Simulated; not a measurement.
# SiBr4: a single-point run

The task is a single point on SiBr4 that gives the gradients at the nuclei.

Computed with an electronic-structure code (DFT, PBE, plane-wave PAW, default files, scalar-relativistic, unless a step's input says otherwise).

**1. Starting point**

The structure is monoclinic, space group P2_1/c (No. 14). The conventional cell has a = 10.132 Å, b = 6.700 Å, c = 10.239 Å, α = 90.00°, β = 102.66°, γ = 90.00°. Around Si (site symmetry 1) lie 4 Br at 2.17 Å. Around Br (site symmetry 1) lie 1 Si at 2.17 Å.

As a file:

```
CELL_PARAMETERS angstrom
10.13190 0.00000 0.00000
0.00000 6.70020 0.00000
-2.24488 0.00000 9.98977
ATOMIC_POSITIONS crystal
Si 0.24580 0.57980 0.64080
Si 0.75420 0.07980 0.85920
Si 0.75420 0.42020 0.35920
Si 0.24580 0.92020 0.14080
Br 0.19159 0.88638 0.58303
Br 0.80841 0.38638 0.91697
Br 0.80841 0.11362 0.41697
Br 0.19159 0.61362 0.08303
Br 0.29450 0.42119 0.47221
Br 0.70550 0.92119 0.02779
Br 0.70550 0.57881 0.52779
Br 0.29450 0.07881 0.97221
Br 0.07645 0.43394 0.70036
Br 0.92355 0.93394 0.79964
Br 0.92355 0.56606 0.29964
Br 0.07645 0.06606 0.20036
Br 0.42050 0.57776 0.80772
Br 0.57950 0.07776 0.69228
Br 0.57950 0.42224 0.19228
Br 0.42050 0.92224 0.30772
```

**2. Running it**

input.yaml

```yaml
crystal:
  lattice:
    - [10.1319, 0.0, 0.0]
    - [0.0, 6.7002, 0.0]
    - [-2.2448813154, 0.0, 9.9897738258]
  atoms:
    - { symbol: Si, position: [0.2458, 0.5798, 0.6408] }
    - { symbol: Si, position: [0.7542, 0.0798, 0.8592] }
    - { symbol: Si, position: [0.7542, 0.4202, 0.3592] }
    - { symbol: Si, position: [0.2458, 0.9202, 0.1408] }
    - { symbol: Br, position: [0.191587, 0.886384, 0.583029] }
    - { symbol: Br, position: [0.808413, 0.386384, 0.916971] }
    - { symbol: Br, position: [0.808413, 0.113616, 0.416971] }
    - { symbol: Br, position: [0.191587, 0.613616, 0.083029] }
    - { symbol: Br, position: [0.2945, 0.421193, 0.472209] }
    - { symbol: Br, position: [0.7055, 0.921193, 0.027791] }
    - { symbol: Br, position: [0.7055, 0.578807, 0.527791] }
    - { symbol: Br, position: [0.2945, 0.078807, 0.972209] }
    - { symbol: Br, position: [0.076449, 0.433943, 0.700362] }
    - { symbol: Br, position: [0.923551, 0.933943, 0.799638] }
    - { symbol: Br, position: [0.923551, 0.566057, 0.299638] }
    - { symbol: Br, position: [0.076449, 0.066057, 0.200362] }
    - { symbol: Br, position: [0.420504, 0.577761, 0.80772] }
    - { symbol: Br, position: [0.579496, 0.077761, 0.69228] }
    - { symbol: Br, position: [0.579496, 0.422239, 0.19228] }
    - { symbol: Br, position: [0.420504, 0.922239, 0.30772] }
kpoints:
  mp_grid: { grid: [3, 4, 3] }
scf:
  occupations: { method: fermi_dirac, width: 0.02 }
  convergence: { dr2_threshold: 0.0 }
  max_iter: 100
hamiltonian:
  xc: pbe
  pseudopotentials: { kind: paw }
output:
  forces: true
  stress: true
  populations: true
  efg: { quadrupole_moments_barn: { Br: 0.2579 }, contact_densities: true }
```

The run is started by

```sh
$ dft run input.yaml --threads 1 --pin off --max-ram 3072MiB --backend cpu --events-out ev --progress --plain --runs-dir out
```

What it wrote:

```text
Error: invalid value for `scf.convergence.dr2_threshold`: must be finite and > 0; got 0 eV
```

It took 0.03 s on 1 thread of Arm Neoverse V1, shared host; peak memory 0.031 GiB.

**3. Diagnosis**

Nothing was computed: the input was turned down at the start. Its message: «invalid value for `scf.convergence.dr2_threshold`: must be finite and > 0; got 0 eV»

Look at the input: scf.convergence.dr2_threshold is 0.0. The program checks this value's range before starting, and it fails the check.

What to do: delete scf.convergence.dr2_threshold (the default then holds).

**4. The mended run**

Besides the cure, the input differs in scf.max_iter.

Changes to input.yaml since step 2:

```diff
@@ -30,4 +30,2 @@
   occupations: { method: fermi_dirac, width: 0.02 }
-  convergence: { dr2_threshold: 0.0 }
-  max_iter: 100
 hamiltonian:
```

The run is started by

```sh
$ dft run input.yaml --threads 1 --pin off --max-ram 3072MiB --backend cpu --events-out ev --progress --plain --runs-dir out
```

From the output:

```text
[...]
Basis set: ecut = 420 eV, 13227 PW (Γ), exchange–correlation on 144×90×144 points (8 copies of the dense FFT grid, shifted against one another)
[...]
k-points: 15 of 36
[...]
SCF iter   1: F=—  HF=-47090.094283 eV  |F-HF|=—  |Δ(HF+E_count)|=         —  Δρ=6.76e-4  dr2=3.08e-3  ethr=1.77e-3  ⟨swp⟩=8.5  Hψ=6610  notcnv=0  defer=57
preconditioner: auto → Resta (q_TF=auto, 2.066 Å⁻¹)  ε∞=3.1  [insulator: Δε(μ)=4.277 eV  Ē_g=11.067 eV  σ=0.020 eV  W_gap=1.00  n_scr=96 (ndim 8)  ℏωp=16.1 eV  f_vac=0.036  D(μ)=0.00/eV (n_scr^D=0)  ε∞_Penn≈3.1]
SCF iter   2: F=—  HF=-47090.093684 eV  |F-HF|=—  |Δ(HF+E_count)|=   6.00e-4  Δρ=3.36e-4  dr2=8.58e-4  ethr=2.41e-6  ⟨swp⟩=3.3  Hψ=3152  notcnv=0  defer=240
[...]
SCF iter   5: F=—  HF=-47090.094644 eV  |F-HF|=—  |Δ(HF+E_count)|=   1.48e-4  Δρ=8.94e-6  dr2=1.10e-6  ethr=1.38e-8  ⟨swp⟩=2.0  Hψ=1675  notcnv=0  defer=240
SCF iter   6: F=-47090.094645 eV  HF=-47090.094645 eV  |F-HF|=1.44e-8  |Δ(HF+E_count)|=   7.61e-7  Δρ=1.62e-6  dr2=3.06e-8  ethr=7.81e-11  ⟨swp⟩=18.9  Hψ=8820  notcnv=0
[...]
SCF converged after 6 iterations
Free energy (F): -47090.094645 eV
[...]
E sigma→0 (E₀):  -47090.094645 eV
Fermi energy:    2.857985 eV
[...]
  P = ⅓ Tr σ = 2.7071 GPa (27.071 kbar)
[...]
```

Wall time 1.8 min (1 thread of Arm Neoverse V1, shared host); peak memory 1.1 GiB.

Site by site (atoms counted from 1):

| site | atoms | first shell | V_zz (10²¹ V/m²) | η | C_Q (MHz) |
| --- | --- | --- | --- | --- | --- |
| Si | 1, 2, 3, 4 | 4 Br at 2.17 Å | -0.021 | 0.80 | – |
| Br5 | 5, 6, 7, 8 | 1 Si at 2.17 Å | 47.9 | 0.01 | 299 (⁸¹Br) |
| Br9 | 9, 10, 11, 12 | 1 Si at 2.17 Å | 48.1 | 0.02 | 300 (⁸¹Br) |
| Br13 | 13, 14, 15, 16 | 1 Si at 2.17 Å | 47.8 | 0.01 | 298 (⁸¹Br) |
| Br17 | 17, 18, 19, 20 | 1 Si at 2.17 Å | 48.2 | 0.02 | 301 (⁸¹Br) |

V_zz is the principal component of the electric field gradient with the largest magnitude, η = (V_xx − V_yy)/V_zz and C_Q = eQV_zz/h. Q values from Pyykkö, Mol. Phys. 116, 1328 (2018). A dash under C_Q marks elements without a common quadrupolar isotope.

**5. What came out**

| quantity | value |
| --- | --- |
| first try | refused |
| cause | value out of range |
| second try | converged, 6 SCF cycles |
| energy (zero set by the potentials) | -47090.0946 eV |
| pressure | 2.71 GPa |
| gap on the mesh | 4.28 eV |
| largest force | 0.606 eV/Å |
| largest V_zz in size | 48.2 × 10²¹ V/m² at Br17 |

**Reading.** The second try converges in 6 SCF cycles. The largest force in the second run is 0.606 eV/Å, so the atoms are not at their relaxed places.

These are semilocal Kohn-Sham gaps, which aren't the measured quantity. Such gaps usually fall short of the measured ones.
